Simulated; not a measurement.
CrWN2: the effect of Hubbard term

CrWN2:

```xyz
4
Lattice="1.4285 0.8247 5.3295 -1.4285 0.8247 5.3295 0.0000 -1.6494 5.3295" Properties=species:S:1:pos:R:3 pbc="T T T"
W     0.0000    0.0000    0.0258
Cr    0.0000    0.0000    2.6846
N     0.0000    0.0000   12.0336
N     0.0000    0.0000    9.3222
```

The cell comes from a database or a generator and needn't be the stable form of this composition.

Alike in all runs:

| Item | Value |
| --- | --- |
| Program | unnamed code |
| Task | band structure |
| Functional | LDA |
| Potentials or basis | built-in PAW |
| Cutoff | 420 eV (not typed: the program's choice for these potentials) |
| k mesh | 11 × 11 × 11 |
| Occupations | fermi-dirac, width 0.05 eV |
| Spin | collinear spin, ferromagnetic start |
| Starting moments | [0.0, 3.0, 0.0, 0.0] μB |
| Path | [["G", "L", "B1"], ["B", "Z", "G", "X"], ["Q", "F", "P1", "Z"], ["L", "P"]] |
| Points for each segment of the path | 14 |
| Hubbard projectors | ortho-atomic (the default) |
| Double counting | fll (the default) |

Q: One run gave: pressure -4.7 GPa; moment 2.98 μB; largest force 0.75 eV/Å. Which Hubbard term did it use?
A. Cr d U = 4 eV, W d U = 4 eV
B. Cr d U = 5 eV, W d U = 5 eV
C. Cr d U = 1 eV, W d U = 1 eV
D. Cr d U = 3 eV, W d U = 3 eV
E. Cr d U = 2 eV, W d U = 2 eV

A: E.

```tsv
Hubbard term	pressure (GPa)	moment (μB)	largest force (eV/Å)
Cr d U = 1 eV, W d U = 1 eV	-8.8	2.60	0.54
Cr d U = 2 eV, W d U = 2 eV	-4.7	2.98	0.75
Cr d U = 3 eV, W d U = 3 eV	1.1	3.46	0.92
Cr d U = 4 eV, W d U = 4 eV	5.0	3.74	1.32
Cr d U = 5 eV, W d U = 5 eV	8.0	3.91	1.72
```

Caveats: the magnetic or orbital state may not be the lowest; a cell with one magnetic atom can't hold antiferromagnetic order, which such compounds often take; the PAW data sets come from PBE, with cores solved anew for the run's functional, which leaves a small shift of forces and pressure; forces of over 1 eV/Å show positions far from the minimum, so gaps and moduli don't describe the material at rest (some runs).

Run times: 5 timed runs behind this (LDA+U band structure; inputs of 4 atoms) took 74 s to 5.4 min of wall time each (median 3.9 min), on 2 threads of Intel Xeon Platinum 8488C (Sapphire Rapids). Launch command: `dft run input.yaml --threads 2 --pin off --max-ram 5632MiB --backend cpu --events-out ev --progress --plain --runs-dir out`. The hosts were shared, and the program was a development build.
